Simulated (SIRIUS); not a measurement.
# TaRu (P4/mmm) in SIRIUS: equation of state, part 3 of 4

SIRIUS 7.12.0. Earlier steps stand in the parts before.

### Step 5. Equation of state, PBEsol, 16.11 Å³/atom (volume scaled by 1.02)

Input file sirius.json:

```json
{
  "control": {
    "processing_unit": "cpu",
    "std_evp_solver_name": "lapack",
    "gen_evp_solver_name": "lapack",
    "verbosity": 2,
    "print_forces": false,
    "ortho_rf": true,
    "use_second_variation": true,
    "rmt_max": 3.0,
    "num_bands_to_print": 24,
    "save_wf": true
  },
  "parameters": {
    "electronic_structure_method": "full_potential_lapwlo",
    "xc_functionals": ["XC_GGA_X_PBE_SOL", "XC_GGA_C_PBE_SOL"],
    "core_relativity": "dirac",
    "valence_relativity": "iora",
    "num_fv_states": 33,
    "smearing": "fermi_dirac",
    "smearing_width": 0.0018374661,
    "pw_cutoff": 20,
    "gk_cutoff": 3.61,
    "lmax_apw": 11,
    "lmax_rho": 8,
    "lmax_pot": 8,
    "num_mag_dims": 0,
    "auto_rmt": 0,
    "ngridk": [9, 9, 8],
    "shiftk": [0, 0, 0],
    "num_dft_iter": 80,
    "energy_tol": 1e-07,
    "density_tol": 1e-05,
    "use_symmetry": true
  },
  "settings": {"tol_ne": 1e-10},
  "iterative_solver": {"type": "exact"},
  "mixer": {"type": "anderson", "beta": 0.5, "max_history": 8},
  "unit_cell": {
    "lattice_vectors": [[5.807542481, 0.0, 0.0], [0.0, 5.807542481, 0.0], [0.0, 0.0, 6.4466955349]],
    "atom_types": ["Ru", "Ta"],
    "atom_files": {"Ru": "Ru.json", "Ta": "Ta.json"},
    "atoms": {"Ru": [[0.0, 0.0, 0.0]], "Ta": [[0.5, 0.5, 0.5]]}
  }
}
```

Input file Ru.json:

```json
{
  "name": "ruthenium",
  "symbol": "Ru",
  "number": 44,
  "mass": 101.07,
  "rmin": 1e-06,
  "rmt": 2.45,
  "nrmt": 800,
  "rinf": 16.17,
  "core": "1s2s2p3s3p3d",
  "valence": [
    {"basis": [{"enu": 0.24, "dme": 0, "n": 0, "auto": 0}, {"enu": 0.24, "dme": 1, "n": 0, "auto": 0}]},
    {"l": 0, "n": 1, "basis": [{"enu": 0.34, "dme": 0, "n": 0, "auto": 0}]},
    {"l": 1, "n": 2, "basis": [{"enu": 0.34, "dme": 0, "n": 0, "auto": 0}]},
    {"l": 2, "n": 3, "basis": [{"enu": 0.34, "dme": 0, "n": 0, "auto": 0}]},
    {"l": 3, "n": 4, "basis": [{"enu": 0.34, "dme": 0, "n": 0, "auto": 0}]}
  ],
  "lo": [
    {"l": 0, "basis": [{"enu": 0.34, "dme": 0, "n": 0, "auto": 0}, {"enu": 0.34, "dme": 1, "n": 0, "auto": 0}]},
    {
      "l": 0,
      "basis": [{"enu": -2.2955, "dme": 0, "n": 4, "auto": 1}, {"enu": -2.2955, "dme": 1, "n": 4, "auto": 1}]
    },
    {
      "l": 0,
      "basis": [{"enu": -2.2955, "dme": 1, "n": 4, "auto": 1}, {"enu": 0.34, "dme": 0, "n": 0, "auto": 0}]
    },
    {"l": 0, "basis": [{"enu": 0.34, "dme": 0, "n": 0, "auto": 0}, {"enu": 3.0056, "dme": 0, "n": 0, "auto": 0}]},
    {"l": 1, "basis": [{"enu": 0.34, "dme": 0, "n": 0, "auto": 0}, {"enu": 0.34, "dme": 1, "n": 0, "auto": 0}]},
    {
      "l": 1,
      "basis": [{"enu": -1.2022, "dme": 0, "n": 4, "auto": 1}, {"enu": -1.2022, "dme": 1, "n": 4, "auto": 1}]
    },
    {
      "l": 1,
      "basis": [{"enu": -1.2022, "dme": 1, "n": 4, "auto": 1}, {"enu": 0.34, "dme": 0, "n": 0, "auto": 0}]
    },
    {"l": 1, "basis": [{"enu": 0.34, "dme": 0, "n": 0, "auto": 0}, {"enu": 3.4054, "dme": 0, "n": 0, "auto": 0}]},
    {"l": 2, "basis": [{"enu": 0.34, "dme": 0, "n": 0, "auto": 0}, {"enu": 0.34, "dme": 1, "n": 0, "auto": 0}]},
    {"l": 2, "basis": [{"enu": 0.34, "dme": 1, "n": 0, "auto": 0}, {"enu": 0.34, "dme": 2, "n": 0, "auto": 0}]},
    {"l": 2, "basis": [{"enu": 0.34, "dme": 0, "n": 0, "auto": 0}, {"enu": 2.9389, "dme": 0, "n": 0, "auto": 0}]},
    {"l": 3, "basis": [{"enu": 0.34, "dme": 0, "n": 0, "auto": 0}, {"enu": 0.34, "dme": 1, "n": 0, "auto": 0}]},
    {"l": 3, "basis": [{"enu": 0.34, "dme": 0, "n": 0, "auto": 0}, {"enu": 3.2388, "dme": 0, "n": 0, "auto": 0}]}
  ],
  "free_atom": [... radial grid and density of the free atom, the start of the SCF ...]
}
```

Input file Ta.json:

```json
{
  "name": "tantalum",
  "symbol": "Ta",
  "number": 73,
  "mass": 180.94788,
  "rmin": 1e-06,
  "rmt": 2.55,
  "nrmt": 800,
  "rinf": 15.8,
  "core": "1s2s2p3s3p3d4s4p4d",
  "valence": [
    {"basis": [{"enu": 0.24, "dme": 0, "n": 0, "auto": 0}, {"enu": 0.24, "dme": 1, "n": 0, "auto": 0}]},
    {"l": 0, "n": 1, "basis": [{"enu": 0.34, "dme": 0, "n": 0, "auto": 0}]},
    {"l": 1, "n": 2, "basis": [{"enu": 0.34, "dme": 0, "n": 0, "auto": 0}]},
    {"l": 2, "n": 3, "basis": [{"enu": 0.34, "dme": 0, "n": 0, "auto": 0}]},
    {"l": 3, "n": 4, "basis": [{"enu": 0.34, "dme": 0, "n": 0, "auto": 0}]},
    {"l": 4, "n": 5, "basis": [{"enu": 0.34, "dme": 0, "n": 0, "auto": 0}]}
  ],
  "lo": [
    {"l": 0, "basis": [{"enu": 0.34, "dme": 0, "n": 0, "auto": 0}, {"enu": 0.34, "dme": 1, "n": 0, "auto": 0}]},
    {
      "l": 0,
      "basis": [{"enu": -2.1972, "dme": 0, "n": 5, "auto": 1}, {"enu": -2.1972, "dme": 1, "n": 5, "auto": 1}]
    },
    {
      "l": 0,
      "basis": [{"enu": -2.1972, "dme": 1, "n": 5, "auto": 1}, {"enu": 0.34, "dme": 0, "n": 0, "auto": 0}]
    },
    {"l": 0, "basis": [{"enu": 0.34, "dme": 0, "n": 0, "auto": 0}, {"enu": 2.8006, "dme": 0, "n": 0, "auto": 0}]},
    {"l": 1, "basis": [{"enu": 0.34, "dme": 0, "n": 0, "auto": 0}, {"enu": 0.34, "dme": 1, "n": 0, "auto": 0}]},
    {
      "l": 1,
      "basis": [{"enu": -0.9703, "dme": 0, "n": 5, "auto": 1}, {"enu": -0.9703, "dme": 1, "n": 5, "auto": 1}]
    },
    {
      "l": 1,
      "basis": [{"enu": -0.9703, "dme": 1, "n": 5, "auto": 1}, {"enu": 0.34, "dme": 0, "n": 0, "auto": 0}]
    },
    {"l": 1, "basis": [{"enu": 0.34, "dme": 0, "n": 0, "auto": 0}, {"enu": 3.1697, "dme": 0, "n": 0, "auto": 0}]},
    {"l": 2, "basis": [{"enu": 0.34, "dme": 0, "n": 0, "auto": 0}, {"enu": 0.34, "dme": 1, "n": 0, "auto": 0}]},
    {"l": 2, "basis": [{"enu": 0.34, "dme": 1, "n": 0, "auto": 0}, {"enu": 0.34, "dme": 2, "n": 0, "auto": 0}]},
    {"l": 2, "basis": [{"enu": 0.34, "dme": 0, "n": 0, "auto": 0}, {"enu": 2.7391, "dme": 0, "n": 0, "auto": 0}]},
    {"l": 3, "basis": [{"enu": 0.34, "dme": 0, "n": 0, "auto": 0}, {"enu": 0.34, "dme": 1, "n": 0, "auto": 0}]},
    {
      "l": 3,
      "basis": [{"enu": -0.4447, "dme": 0, "n": 4, "auto": 1}, {"enu": -0.4447, "dme": 1, "n": 4, "auto": 1}]
    },
    {
      "l": 3,
      "basis": [{"enu": -0.4447, "dme": 1, "n": 4, "auto": 1}, {"enu": 0.34, "dme": 0, "n": 0, "auto": 0}]
    },
    {"l": 3, "basis": [{"enu": 0.34, "dme": 0, "n": 0, "auto": 0}, {"enu": 3.9079, "dme": 0, "n": 0, "auto": 0}]},
    {"l": 4, "basis": [{"enu": 0.34, "dme": 0, "n": 0, "auto": 0}, {"enu": 0.34, "dme": 1, "n": 0, "auto": 0}]},
    {"l": 4, "basis": [{"enu": 0.34, "dme": 0, "n": 0, "auto": 0}, {"enu": 3.2927, "dme": 0, "n": 0, "auto": 0}]}
  ],
  "free_atom": [... radial grid and density of the free atom, the start of the SCF ...]
}
```

Input file sirius_start.json:

```json
{
  "control": {
    "processing_unit": "cpu",
    "std_evp_solver_name": "lapack",
    "gen_evp_solver_name": "lapack",
    "verbosity": 1,
    "print_forces": false,
    "ortho_rf": true,
    "use_second_variation": true,
    "rmt_max": 3.0,
    "num_bands_to_print": 24,
    "save_wf": false
  },
  "parameters": {
    "electronic_structure_method": "full_potential_lapwlo",
    "xc_functionals": ["XC_LDA_X", "XC_LDA_C_PW"],
    "core_relativity": "dirac",
    "valence_relativity": "iora",
    "num_fv_states": 33,
    "smearing": "fermi_dirac",
    "smearing_width": 0.0055123983,
    "pw_cutoff": 20,
    "gk_cutoff": 2.89,
    "lmax_apw": 11,
    "lmax_rho": 8,
    "lmax_pot": 8,
    "num_mag_dims": 0,
    "auto_rmt": 0,
    "ngridk": [4, 4, 3],
    "shiftk": [0, 0, 0],
    "num_dft_iter": 30,
    "energy_tol": 0.01,
    "density_tol": 0.05,
    "use_symmetry": true
  },
  "settings": {"tol_ne": 1e-10},
  "iterative_solver": {"type": "exact"},
  "mixer": {"type": "anderson", "beta": 0.5, "max_history": 8},
  "unit_cell": {
    "lattice_vectors": [[5.807542481, 0.0, 0.0], [0.0, 5.807542481, 0.0], [0.0, 0.0, 6.4466955349]],
    "atom_types": ["Ru", "Ta"],
    "atom_files": {"Ru": "Ru.json", "Ta": "Ta.json"},
    "atoms": {"Ru": [[0.0, 0.0, 0.0]], "Ta": [[0.5, 0.5, 0.5]]}
  }
}
```

Run with:

```sh
> OMP_NUM_THREADS=1 sirius.scf --input=sirius_start.json --output=start.json
> OMP_NUM_THREADS=1 sirius.scf --input=sirius.json --output=output.json --task=1
```

Run time: 1.9 min. Hardware: 1 thread of Arm Neoverse V2, shared host; peak memory 0.57 GiB.

The run converged. Its results:

| Property | Result |
| --- | --- |
| Free energy | -548338.6239 eV |
| Band gap on the k mesh | none (metal or under the smearing width) |
| All electrons inside the program's atomic spheres | Ta 70.94; Ru 42.61 (radii Ru 2.45, Ta 2.55 bohr) |

### Step 6. Equation of state, PBEsol, 16.43 Å³/atom (volume scaled by 1.04)

Edit sirius.json of step 5 so:

```diff
@@ -39,3 +39,3 @@
   "unit_cell": {
-    "lattice_vectors": [[5.807542481, 0.0, 0.0], [0.0, 5.807542481, 0.0], [0.0, 0.0, 6.4466955349]],
+    "lattice_vectors": [[5.8452548526, 0.0, 0.0], [0.0, 5.8452548526, 0.0], [0.0, 0.0, 6.4885583671]],
     "atom_types": ["Ru", "Ta"],
```

Input file Ru.json:

```json
{
  "name": "ruthenium",
  "symbol": "Ru",
  "number": 44,
  "mass": 101.07,
  "rmin": 1e-06,
  "rmt": 2.45,
  "nrmt": 800,
  "rinf": 16.17,
  "core": "1s2s2p3s3p3d",
  "valence": [
    {"basis": [{"enu": 0.23, "dme": 0, "n": 0, "auto": 0}, {"enu": 0.23, "dme": 1, "n": 0, "auto": 0}]},
    {"l": 0, "n": 1, "basis": [{"enu": 0.33, "dme": 0, "n": 0, "auto": 0}]},
    {"l": 1, "n": 2, "basis": [{"enu": 0.33, "dme": 0, "n": 0, "auto": 0}]},
    {"l": 2, "n": 3, "basis": [{"enu": 0.33, "dme": 0, "n": 0, "auto": 0}]},
    {"l": 3, "n": 4, "basis": [{"enu": 0.33, "dme": 0, "n": 0, "auto": 0}]}
  ],
  "lo": [
    {"l": 0, "basis": [{"enu": 0.33, "dme": 0, "n": 0, "auto": 0}, {"enu": 0.33, "dme": 1, "n": 0, "auto": 0}]},
    {
      "l": 0,
      "basis": [{"enu": -2.3055, "dme": 0, "n": 4, "auto": 1}, {"enu": -2.3055, "dme": 1, "n": 4, "auto": 1}]
    },
    {
      "l": 0,
      "basis": [{"enu": -2.3055, "dme": 1, "n": 4, "auto": 1}, {"enu": 0.33, "dme": 0, "n": 0, "auto": 0}]
    },
    {"l": 0, "basis": [{"enu": 0.33, "dme": 0, "n": 0, "auto": 0}, {"enu": 2.9956, "dme": 0, "n": 0, "auto": 0}]},
    {"l": 1, "basis": [{"enu": 0.33, "dme": 0, "n": 0, "auto": 0}, {"enu": 0.33, "dme": 1, "n": 0, "auto": 0}]},
    {
      "l": 1,
      "basis": [{"enu": -1.2122, "dme": 0, "n": 4, "auto": 1}, {"enu": -1.2122, "dme": 1, "n": 4, "auto": 1}]
    },
    {
      "l": 1,
      "basis": [{"enu": -1.2122, "dme": 1, "n": 4, "auto": 1}, {"enu": 0.33, "dme": 0, "n": 0, "auto": 0}]
    },
    {"l": 1, "basis": [{"enu": 0.33, "dme": 0, "n": 0, "auto": 0}, {"enu": 3.3954, "dme": 0, "n": 0, "auto": 0}]},
    {"l": 2, "basis": [{"enu": 0.33, "dme": 0, "n": 0, "auto": 0}, {"enu": 0.33, "dme": 1, "n": 0, "auto": 0}]},
    {"l": 2, "basis": [{"enu": 0.33, "dme": 1, "n": 0, "auto": 0}, {"enu": 0.33, "dme": 2, "n": 0, "auto": 0}]},
    {"l": 2, "basis": [{"enu": 0.33, "dme": 0, "n": 0, "auto": 0}, {"enu": 2.9289, "dme": 0, "n": 0, "auto": 0}]},
    {"l": 3, "basis": [{"enu": 0.33, "dme": 0, "n": 0, "auto": 0}, {"enu": 0.33, "dme": 1, "n": 0, "auto": 0}]},
    {"l": 3, "basis": [{"enu": 0.33, "dme": 0, "n": 0, "auto": 0}, {"enu": 3.2288, "dme": 0, "n": 0, "auto": 0}]}
  ],
  "free_atom": [... radial grid and density of the free atom, the start of the SCF ...]
}
```

Input file Ta.json:

```json
{
  "name": "tantalum",
  "symbol": "Ta",
  "number": 73,
  "mass": 180.94788,
  "rmin": 1e-06,
  "rmt": 2.55,
  "nrmt": 800,
  "rinf": 15.8,
  "core": "1s2s2p3s3p3d4s4p4d",
  "valence": [
    {"basis": [{"enu": 0.23, "dme": 0, "n": 0, "auto": 0}, {"enu": 0.23, "dme": 1, "n": 0, "auto": 0}]},
    {"l": 0, "n": 1, "basis": [{"enu": 0.33, "dme": 0, "n": 0, "auto": 0}]},
    {"l": 1, "n": 2, "basis": [{"enu": 0.33, "dme": 0, "n": 0, "auto": 0}]},
    {"l": 2, "n": 3, "basis": [{"enu": 0.33, "dme": 0, "n": 0, "auto": 0}]},
    {"l": 3, "n": 4, "basis": [{"enu": 0.33, "dme": 0, "n": 0, "auto": 0}]},
    {"l": 4, "n": 5, "basis": [{"enu": 0.33, "dme": 0, "n": 0, "auto": 0}]}
  ],
  "lo": [
    {"l": 0, "basis": [{"enu": 0.33, "dme": 0, "n": 0, "auto": 0}, {"enu": 0.33, "dme": 1, "n": 0, "auto": 0}]},
    {
      "l": 0,
      "basis": [{"enu": -2.2072, "dme": 0, "n": 5, "auto": 1}, {"enu": -2.2072, "dme": 1, "n": 5, "auto": 1}]
    },
    {
      "l": 0,
      "basis": [{"enu": -2.2072, "dme": 1, "n": 5, "auto": 1}, {"enu": 0.33, "dme": 0, "n": 0, "auto": 0}]
    },
    {"l": 0, "basis": [{"enu": 0.33, "dme": 0, "n": 0, "auto": 0}, {"enu": 2.7906, "dme": 0, "n": 0, "auto": 0}]},
    {"l": 1, "basis": [{"enu": 0.33, "dme": 0, "n": 0, "auto": 0}, {"enu": 0.33, "dme": 1, "n": 0, "auto": 0}]},
    {
      "l": 1,
      "basis": [{"enu": -0.9803, "dme": 0, "n": 5, "auto": 1}, {"enu": -0.9803, "dme": 1, "n": 5, "auto": 1}]
    },
    {
      "l": 1,
      "basis": [{"enu": -0.9803, "dme": 1, "n": 5, "auto": 1}, {"enu": 0.33, "dme": 0, "n": 0, "auto": 0}]
    },
    {"l": 1, "basis": [{"enu": 0.33, "dme": 0, "n": 0, "auto": 0}, {"enu": 3.1597, "dme": 0, "n": 0, "auto": 0}]},
    {"l": 2, "basis": [{"enu": 0.33, "dme": 0, "n": 0, "auto": 0}, {"enu": 0.33, "dme": 1, "n": 0, "auto": 0}]},
    {"l": 2, "basis": [{"enu": 0.33, "dme": 1, "n": 0, "auto": 0}, {"enu": 0.33, "dme": 2, "n": 0, "auto": 0}]},
    {"l": 2, "basis": [{"enu": 0.33, "dme": 0, "n": 0, "auto": 0}, {"enu": 2.7291, "dme": 0, "n": 0, "auto": 0}]},
    {"l": 3, "basis": [{"enu": 0.33, "dme": 0, "n": 0, "auto": 0}, {"enu": 0.33, "dme": 1, "n": 0, "auto": 0}]},
    {
      "l": 3,
      "basis": [{"enu": -0.4547, "dme": 0, "n": 4, "auto": 1}, {"enu": -0.4547, "dme": 1, "n": 4, "auto": 1}]
    },
    {
      "l": 3,
      "basis": [{"enu": -0.4547, "dme": 1, "n": 4, "auto": 1}, {"enu": 0.33, "dme": 0, "n": 0, "auto": 0}]
    },
    {"l": 3, "basis": [{"enu": 0.33, "dme": 0, "n": 0, "auto": 0}, {"enu": 3.8979, "dme": 0, "n": 0, "auto": 0}]},
    {"l": 4, "basis": [{"enu": 0.33, "dme": 0, "n": 0, "auto": 0}, {"enu": 0.33, "dme": 1, "n": 0, "auto": 0}]},
    {"l": 4, "basis": [{"enu": 0.33, "dme": 0, "n": 0, "auto": 0}, {"enu": 3.2827, "dme": 0, "n": 0, "auto": 0}]}
  ],
  "free_atom": [... radial grid and density of the free atom, the start of the SCF ...]
}
```

Edit sirius_start.json of step 5 so:

```diff
@@ -39,3 +39,3 @@
   "unit_cell": {
-    "lattice_vectors": [[5.807542481, 0.0, 0.0], [0.0, 5.807542481, 0.0], [0.0, 0.0, 6.4466955349]],
+    "lattice_vectors": [[5.8452548526, 0.0, 0.0], [0.0, 5.8452548526, 0.0], [0.0, 0.0, 6.4885583671]],
     "atom_types": ["Ru", "Ta"],
```

Potentials or basis: all-electron FP-LAPW, apw+lo standard.

Run with:

```sh
> OMP_NUM_THREADS=1 sirius.scf --input=sirius_start.json --output=start.json
> OMP_NUM_THREADS=1 sirius.scf --input=sirius.json --output=output.json --task=1
```

Wall time 2 min (1 thread of Arm Neoverse V2, shared host); peak memory 0.57 GiB.

It converged, with:

```yaml
Free_energy: -548338.5767 eV
Band_gap_on_the_k_mesh: none (metal or under the smearing width)
All_electrons_inside_the_program's_atomic_spheres: Ta 70.90; Ru 42.58 (radii Ru 2.45, Ta 2.55 bohr)
```

(Continued in part 4 of 4.)
